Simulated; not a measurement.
Density of states of SrZn$_{2}$Sb$_{2}$ (P-3m1, a = 4.507 Å, b = 4.507 Å, c = 7.737 Å, α = 90.00°, β = 90.00°, γ = 120.00°), in states per eV and primitive cell, averaged over bins of 0.4 eV. Method: DFT r2SCAN, scalar-relativistic, plane waves, PAW.

Cutoff 500 eV; k points 12×12×6 on the computed 5-atom cell (Γ-centred); Gaussian smearing, width 0.10 eV; no spin polarisation.

The cell is relaxed at this level. The states (both spins) are summed by tetrahedra on a 18×18×9 mesh at the self-consistent density. Energies are bin centres; the table starts no lower than −8 eV and ends at 6 eV, or lower where the solved bands end.

The gap is zero at this level, with almost no states at the Fermi level.

```csv
E − E_F (eV),total,Zn 3d,Sb 5p,Zn 4s,Sr 5s
-7.65,44.64,43.60,0.64,0.17,0.05
-7.25,5.35,4.56,0.07,0.07,0.04
-6.85,0.00,0.00,0.00,0.00,0.00
-6.45,0.00,0.00,0.00,0.00,0.00
-6.05,0.00,0.00,0.00,0.00,0.00
-5.65,0.34,0.01,0.20,0.12,0.01
-5.25,2.40,0.07,1.33,0.86,0.04
-4.85,2.64,0.12,1.43,0.74,0.06
-4.45,2.44,0.09,1.40,0.50,0.09
-4.05,1.14,0.03,0.70,0.20,0.02
-3.65,0.82,0.01,0.61,0.10,0.02
-3.25,1.40,0.03,1.10,0.09,0.07
-2.85,2.82,0.04,2.35,0.09,0.08
-2.45,3.50,0.06,2.98,0.07,0.06
-2.05,3.08,0.07,2.60,0.06,0.06
-1.65,3.70,0.08,3.16,0.05,0.06
-1.25,3.49,0.08,3.04,0.03,0.04
-0.85,1.50,0.04,1.30,0.01,0.01
-0.45,0.64,0.02,0.57,0.00,0.00
-0.05,0.10,0.00,0.09,0.01,0.00
0.35,0.10,0.00,0.02,0.06,0.00
0.75,0.62,0.00,0.13,0.24,0.01
1.15,1.87,0.01,0.37,0.63,0.06
1.55,2.22,0.00,0.35,0.57,0.15
1.95,3.24,0.01,0.40,0.57,0.21
2.35,3.18,0.01,0.44,0.55,0.19
2.75,3.70,0.01,0.52,0.64,0.16
3.15,3.27,0.00,0.26,0.30,0.18
3.55,3.90,0.00,0.26,0.25,0.22
3.95,4.61,0.00,0.28,0.21,0.15
4.35,3.80,0.00,0.23,0.16,0.17
4.75,3.56,0.00,0.17,0.11,0.14
5.15,5.05,0.00,0.16,0.08,0.20
```

The columns after the total are the main Löwdin projections on the occupied valence shells of the potentials; 2 others are left out. The rest of the total lies in those, in shells that are empty in the free atom, which aren't projected, and between the atoms.

Spin-orbit coupling is left out, which matters for the bands of heavy elements.

Cost: 1 run of about 4.4 core-minutes, on Arm Neoverse V2 (shared hosts).